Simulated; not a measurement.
The system is YHg.

```
CELL_PARAMETERS angstrom
3.68000 0.00000 0.00000
0.00000 3.68000 0.00000
0.00000 0.00000 3.68000
ATOMIC_POSITIONS crystal
Hg 0.00000 0.00000 0.00000
Y 0.50000 0.50000 0.50000
```

```yaml
Program: an electronic-structure code
Task: relaxation of cell and atoms
Functional: LDA
Potentials_or_basis: built-in PAW
Cutoff: "420 eV (not typed: the program's choice for these potentials)"
k_mesh: 7 × 7 × 7
Occupations: fermi-dirac, width 0.05 eV
Spin: no spin polarisation
```

At the start: volume 24.92 Å³/atom.

Where does the relaxation end?

It ends after 5 steps and the volume is 23.81 Å³/atom (-4.5 %); space group Pm-3m (No. 221, to 0.05 Å).

The path:
```csv
step,energy change (eV),largest force (eV/Å),volume (Å³)
1,0.0000,0.0000,49.84
2,-0.0114,0.0000,46.07
3,-0.0247,0.0000,47.74
4,-0.0248,0.0000,47.62
5,-0.0245,0.0000,47.62
```

Final structure:
```
CELL_PARAMETERS angstrom
3.62456 0.00000 0.00000
0.00000 3.62456 0.00000
0.00000 0.00000 3.62456
ATOMIC_POSITIONS crystal
Hg 0.00000 0.00000 0.00000
Y 0.50000 0.50000 0.50000
```

Caveat: the plane-wave basis is chosen anew once the cell has moved, so the energies of steps on either side of that aren't comparable; the PAW data sets come from PBE, with cores solved anew for the run's functional, which leaves a small shift of forces and pressure.

The LDA cell relaxation behind this (2 atoms in its input) took 4.3 s of wall time on 2 threads of Arm Neoverse V1, with a peak memory of 0.31 GiB. Launch command: `dft run input.yaml --threads 2 --pin off --max-ram 5632MiB --backend cpu --events-out ev --progress --plain --runs-dir out`. The host was shared, so the time is rough. The program was a development build.
